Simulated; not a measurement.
InBi: a prediction, then the measurements

These are results of an electronic-structure code, DFT PBEsol, scalar-relativistic, plane waves, PAW, not measurements.

Cutoff 420 eV; k points 8×8×10 on the computed 4-atom cell (Γ-centred); Gaussian smearing, width 0.10 eV; no spin polarisation.

Relaxed structure, symmetry kept:

```cif
data_structure
_symmetry_space_group_name_H-M 'P4/nmm:1'
_symmetry_Int_Tables_number 129
_cell_length_a 4.8838
_cell_length_b 4.8838
_cell_length_c 4.9007
_cell_angle_alpha 90.000
_cell_angle_beta 90.000
_cell_angle_gamma 90.000
_cell_volume 116.89
loop_
_atom_site_label
_atom_site_type_symbol
_atom_site_symmetry_multiplicity
_atom_site_Wyckoff_symbol
_atom_site_fract_x
_atom_site_fract_y
_atom_site_fract_z
_atom_site_occupancy
In1 In 2 a 0.00000 0.00000 0.00000 1
Bi1 Bi 2 c 0.00000 0.50000 0.39814 1
```

| Quantity | Value |
| --- | --- |
| Space group | P4/nmm (No. 129) |
| Volume per atom | 29.22 Å³ |
| Formation energy from the elements' standard states (uncorrected) | -0.015 eV/atom |
| Kohn–Sham band gap | none (metal) |
| Density of states at the Fermi level | 0.49 states/eV per cell |
| Löwdin character within 0.5 eV of the Fermi level | Bi 6p 55 %, In 5p 27 %, In 5s 13 % |
| Bulk modulus | 39 GPa |
| Its pressure derivative | 5.9 |
| Bader charges (e) | In (2 in the cell) 0.17, Bi (2 in the cell) -0.17 |

Spin-orbit coupling is left out, which matters for the bands of heavy elements.

**Measured values to compare with.**

From “A topological material in the III-V family: heteroepitaxial InBi on InAs”, 2018, arxiv:1806.03061, for a bulk crystal of InBi: lattice constant a 5.01 Å.

“Extremely large magnetoresistance induced by hidden three-dimensional Dirac bands in nonmagnetic semimetal InBi”, 2018, arxiv:1811.09383 reports, for a bulk crystal of InBi: lattice constant c 4.776 Å.

A measured lattice constant a of InBi is 5.01 Å (quoted in the paper above); the calculated 4.884 Å misses it by -2.5 %. The measured value has few digits, which limits the comparison. Measured lattice constant c of InBi: 4.776 Å (the paper above). This calculation gives 4.901 Å (+2.6 %). The calculation is for 0 K without zero-point motion.

Cost: 9 runs of about 33 core-minutes in all, on Intel Xeon Processor @ 2.50GHz (Skylake/Cascade Lake) (shared hosts).